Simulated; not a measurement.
**Barrier of one jump, Cu in GaP**

Level of theory: DFT PBE, scalar-relativistic, plane waves, PAW. Settings: 420 eV cutoff, 2×3×3 k-mesh, shifted by half a step, Gaussian smearing of 0.02 eV, collinear spin.

Host crystal, relaxed:

```
CELL_PARAMETERS angstrom
3.88110 0.00000 0.00000
-1.94055 3.36113 0.00000
0.00000 0.00000 6.39383
ATOMIC_POSITIONS crystal
Ga 0.66667 0.33333 0.49995
Ga 0.33333 0.66667 0.99995
P 0.66667 0.33333 0.87405
P 0.33333 0.66667 0.37405
```

In a supercell of 12 host sites, interstitial Cu hops to an equivalent place, moving 3.20 Å between the relaxed ends. Climbing-image nudged elastic band at fixed cell with images 0 (start) to 4 (end), the path measured over all atoms, converged to 0.05 eV/Å; the order of the saddle wasn't checked, and the small cell leaves errors of about a tenth of an eV.

Supercell rows in host cell vectors: 0 0 1; -2 -1 0; 1 -1 0. Cu was set at (0.000, 0.000, 0.179) of the host cell.

At the relaxed start Cu has 3 P at 2.40 Å, 1 Ga at 2.73 Å, 2 Ga at 2.74 Å, 3 Ga at 2.81 Å.

With moments and this functional the run may sit in a state above the lowest one. The starting moments weren't kept.

(1) What barrier does the band give, and what surrounds the atom at the top?

## Answers

(1) 0.28 eV at image 2, where Cu has 3 P at 2.41 Å, 3 Ga at 2.44 Å, 3 P at 3.11 Å.

Cost: 1 run of about 61 core-minutes, on Arm Neoverse V2 (shared hosts).